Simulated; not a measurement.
# AlH3 with Mn replacing Al: field gradients at two levels of theory

Cell: a supercell of AlH3 (space group Pnnm) built from a structure deposited in the COD, with the ions relaxed around the defect (PBE).

Space group C2/m (No. 12); a = 10.7612, b = 11.5502, c = 9.1134 Å, β = 126.19°.

```
site  Wyckoff  site symmetry       x       y       z
  Mn       2a            2/m  0.5000  0.5000  0.0000
 Al2       2b            2/m  0.5000  0.0000  0.0000
 Al3       4h              2  0.0000  0.7525  0.5000
 Al5       8j              1  0.5614  0.2462  0.9133
 Al9       4i              m  0.1474  0.5000  0.5830
Al10       4i              m  0.1483  0.0000  0.5854
 H13       4i              m  0.2638  0.5000  0.5197
 H15       4e             -1  0.7500  0.2500  0.0000
 H17       8j              1  0.5622  0.0985  0.9153
 H18       8j              1  0.0591  0.0941  0.9154
 H21       8j              1  0.1447  0.6492  0.5897
 H22       8j              1  0.1463  0.1496  0.5878
 H33       8j              1  0.8792  0.2515  0.8605
 H37       4i              m  0.0196  0.5000  0.6403
 H38       4i              m  0.0207  0.0000  0.6408
 H41       8j              1  0.5055  0.2557  0.6974
 H45       4i              m  0.3169  0.5000  0.8186
 H46       4i              m  0.3163  0.0000  0.7967
```

One atom of each set is listed; the run and its k-mesh use a cell of 48 atoms with edges of 9.35, 7.89, 9.11 Å.

First run. All values are calculated (DFT, PBE, plane waves and PAW, scalar-relativistic, collinear spin, 420 eV cutoff, Γ-centred 3×3×3 k-points, Fermi–Dirac smearing 0.01 eV, cell charge +1), not measured. Start moments as typed (μB): 3 on each Mn, none on the rest.

```
site  V_zz (10²¹ V/m²)     η  m (μB)
  Mn             -1.63  0.82    2.39
 Al2              0.68  0.34    0.00
 Al3              1.44  0.08    0.00
 Al5              1.72  0.34    0.00
 Al9              1.56  0.94    0.00
Al10             -0.65  0.79    0.00
 H13              1.70  0.01    0.00
 H15              1.67  0.01    0.00
 H18              1.09  0.23   -0.03
 H33             -0.61  0.81    0.01
 H37             -0.61  0.77    0.00
 H38             -0.60  0.81    0.00
 H45              1.37  0.03   -0.03
 H46              1.52  0.01    0.00
```

Second run. The same atoms and settings, except that the functional is r2SCAN and the cutoff is 500 eV.

Task: What does the second run give?

Result: 

| site | V_zz | η | change of V_zz | m (μB) |
| --- | --- | --- | --- | --- |
| Mn | -1.38 | 0.92 | +0.25 | 2.50 |
| Al2 | 0.71 | 0.35 | +0.03 | 0.00 |
| Al3 | 1.47 | 0.05 | +0.03 | 0.00 |
| Al5 | 1.73 | 0.41 | +0.01 | 0.00 |
| Al9 | 1.61 | 0.91 | +0.05 | 0.00 |
| Al10 | -0.69 | 0.61 | -0.04 | 0.00 |
| H13 | 1.72 | 0.01 | +0.02 | 0.00 |
| H15 | 1.69 | 0.01 | +0.02 | -0.01 |
| H18 | 1.11 | 0.22 | +0.02 | -0.04 |
| H33 | -0.61 | 0.89 | 0.00 | 0.00 |
| H37 | -0.61 | 0.85 | 0.00 | 0.00 |
| H38 | -0.60 | 0.87 | 0.00 | 0.00 |
| H45 | 1.39 | 0.03 | +0.02 | -0.03 |
| H46 | 1.55 | 0.01 | +0.03 | 0.00 |

The largest change of V_zz is on Mn, from -1.63 to -1.38. In per cent, |V_zz| changes by -15 on Mn, 0 to +6 on Al, -1 to +2 on H (all sites that start above 0.5). Where |V_zz| stays above 0.1, η moves most on Al10, from 0.79 to 0.61. The table leaves out 4 of the 18 sites, with |V_zz| up to 1.47; their tensors move by 0.02 at most along any direction. The statements above cover all sites. The absolute magnetisation of the cell goes from 3.8 to 3.9 μB.

The defect repeats with the cell of 48 atoms, so it feels its images: sites between two images don't show the values beside a lone defect, and zeros or small values of η there can come from the images' arrangement. Al and H carry a gradient in the pure host already, so the values there aren't the defect's effect alone. The relaxation keeps the site symmetry 2/m of the start, so the impurity can't leave its site; a start off the site could end lower. A uniform background compensates the cell's charge.
For the second run: The program didn't check the stability of this electronic state in full, so a lower one may lie near. With these PAW files V_zz is typically within 2 to 3 % of all-electron values, but misses above 10 % occur on Al.

Of two timed runs behind this (inputs of 48 atoms), the shorter needed 4.5 min of wall time and the longer 5.7 min, on one thread of Arm Neoverse V2. Launch command: `dft run input.yaml --threads 1 --pin off --max-ram 3072MiB --backend cpu --events-out ev --progress --plain --runs-dir out`. The machines were shared, and the program was a development build.
